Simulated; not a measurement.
This run on KRuN needs a look.

input.yaml

```yaml
crystal:
  lattice:
    - [2.8411024619, -1.6455321026, 0.0]
    - [2.8411024619, 1.6455321026, 0.0]
    - [-1.8915224924, 0.0, 5.6028914484]
  atoms:
    - { symbol: Ru, position: [0.422942, 0.422942, 0.545488] }
    - { symbol: K, position: [0.927712, 0.927712, 0.059183] }
    - { symbol: "N", position: [0.731345, 0.731345, 0.468328] }
hamiltonian:
  xc: pbesol
  pseudopotentials: { kind: paw }
  hubbard: { sites: [{ species: Ru, l: d, u_eff: -5.0 }] }
kpoints:
  mp_grid: { grid: [9, 9, 5] }
  band_path:
    path:
      - [[0.0, 0.0, 0.0], [-0.5, -0.5, 0.0], [-0.5286080754, -0.5286080754, 0.1861611153], [-0.5, -0.5, 0.5], [-0.685290407, -0.314709593, 0.5]]
      - [[-0.314709593, 0.314709593, 0.5], [0.0, 0.0, 0.5], [-0.4713919246, -0.4713919246, 0.8138388847]]
      - [[-0.5, -0.5, 0.0], [-0.6565771195, -0.3434228805, 0.0]]
      - [[-0.3434228805, 0.3434228805, 0.0], [0.0, 0.0, 0.0], [-0.5, 0.0, 0.0]]
      - [[-0.5, 0.0, 0.5], [0.0, 0.0, 0.0]]
    npoints: 14
scf:
  occupations: { method: fermi_dirac, width: 0.05 }
  n_extra_bands: 7
  max_iter: 60
output:
  forces: true
  stress: true
  eigenvalues: true
  fatbands: false
```

Potentials or basis: built-in PAW.

The run is started by

```bash
$ dft run input.yaml --threads 2 --pin off --max-ram 5632MiB --backend cpu --events-out ev --progress --plain --runs-dir out
```

Output:

```text
Warning: RAYON_NUM_THREADS=2 ignored (pool sized by the plan → 2); use --threads N
Ru: projections on atomic orbitals take those of the free atom [Ar 3d10] 4s2 4p6 4d7 5s1, of charge +0.00 (hamiltonian.pseudopotentials.projection_atoms); the dataset's partial waves leave at most 8.1e-6 of an orbital's norm unspanned inside its sphere
K: projections on atomic orbitals take those of the free atom [Ne] 3s2 3p6 4s1, of charge +0.00 (hamiltonian.pseudopotentials.projection_atoms); the dataset's partial waves leave at most 2.3e-7 of an orbital's norm unspanned inside its sphere
N: projections on atomic orbitals take those of the free atom [He] 2s2 2p3, of charge +0.00 (hamiltonian.pseudopotentials.projection_atoms); the dataset's partial waves leave at most 9.3e-9 of an orbital's norm unspanned inside its sphere
[... 1 line left out ...]
Engine: dft, aarch64-unknown-linux-gnu
Pseudopotentials: kind: paw
Pseudopotential: Ru, paw, valence charge 16, recommended cutoff 420 eV (normal), Ru.paw
Pseudopotential: K, paw, valence charge 9, recommended cutoff 420 eV (normal), K.paw
Pseudopotential: N, paw, valence charge 5, recommended cutoff 420 eV (normal), N.paw
Functional definition: PBEsol
  exchange = pbesol_x
  correlation = pbesol_c
Crystal: 3 atoms, lattice volume = 52.388 Å³
Basis set: ecut = 420 eV, 1051 PW (Γ), exchange–correlation on 48×48×80 points (8 copies of the dense FFT grid, shifted against one another)
[... 39 lines left out ...]
Fermi energy:    11.248608 eV
--- Per-component energies (eV) ---
  E_band       = -296.416700
  E_kinetic    = 893.554346
  E_local      = -3016.084697  (includes V_loc(G=0)·N_el)
  E_nonlocal   = 405.396423
  E_hartree    = 1079.675762
  E_xc         = -380.039484
  E_vxc        = -475.187218  (∫ρ·V_xc dr)
  E_hubbard    = -5.115132  (on-site DFT+U / exact-exchange correction)
  E_vhub       = 7.201100  (the Hubbard potential's part of the band-sum identity)
  E_paw        = -4283.417116  (= ΣΔE_a)
  E_vpaw       = -270.653370  (= ΣTr[D̂ρ^β])
  E_aug_tail   = -0.000138  (compensation charges beyond the density's cutoff)
  E_ewald      = -2409.942142
  E_core_change = 0.389280  (= ΣΔE_core)
  E_smearing   = -0.001017  (= −TS)
  E_closure    = -0.000000  (closes the sum)
  Σ components = -7715.583916   (vs F -7715.583916, Δ=0.00e0)
--- Forces (eV/Å), atoms counted from 1 ---
  atom   1  Ru     0.03500120     0.00000000    -0.16345800
  atom   2  K      0.00028730     0.00000000     0.09953940
  atom   3  N     -0.03530235     0.00000000     0.06382139
  max |Σ_I F_I| component: 9.72e-5 eV/Å
--- Stress (GPa, compression-positive) ---
       -6.456006       0.000000       0.046107
        0.000000      -6.632741       0.000000
        0.046107       0.000000      -0.987269
  P = ⅓ Tr σ = -4.6920 GPa (-46.920 kbar)
[... 5 lines left out ...]
Occupation matrices written to <dir>
```

**Question.** How did it end, and where is the flaw?

**Answer.** The run converged. The input holds a flaw that was put in on purpose: an enormous or negative U (hamiltonian.hubbard = {"sites": [{"species": "Ru", "l": "d", "u_eff": -5.0}]}). The program doesn't stop on it, so the numbers can't be trusted though the run ends normally.

Cost: the PBEsol band structure behind this (3 atoms in its input) took 15 s (wall time) on 2 threads of Arm Neoverse V1, with a peak memory of 0.49 GiB. The host was shared with other jobs. The program was a development build.
